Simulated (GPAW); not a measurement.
SnAs:

```xyz
2
Lattice="0.0000 2.8405 2.8405 2.8405 0.0000 2.8405 2.8405 2.8405 0.0000" Properties=species:S:1:pos:R:3 pbc="T T T"
Sn    0.0000    0.0000    0.0000
As    2.8405    2.8405    2.8405
```

Base run:

| Quantity | Value |
| --- | --- |
| Program | GPAW 26.7.0 |
| Functional | RPBE |
| Potentials or basis | the program's PAW data sets (release 1.2.1) made for this functional |
| Cutoff | 600 eV |
| Basis | pw |
| k mesh | 8 × 8 × 8 |
| Occupations | fermi-dirac, width 0.05 eV |
| Spin | no spin polarisation |

Its results: pressure 6.4 GPa.

**Question.** The run is repeated on the same cell with these changes: functional from RPBE to LDA. What comes out?

**Answer.** Pressure -0.5 GPa.

LDA binds more tightly than RPBE, so the same cell stands under less pressure.

Wall time of the runs with 2 atoms in the input: LDA band structure, 61 s; RPBE band structure, 63 s. They ran on one thread of Arm Neoverse V1. This isn't a like-for-like benchmark. The hosts were shared with other jobs.
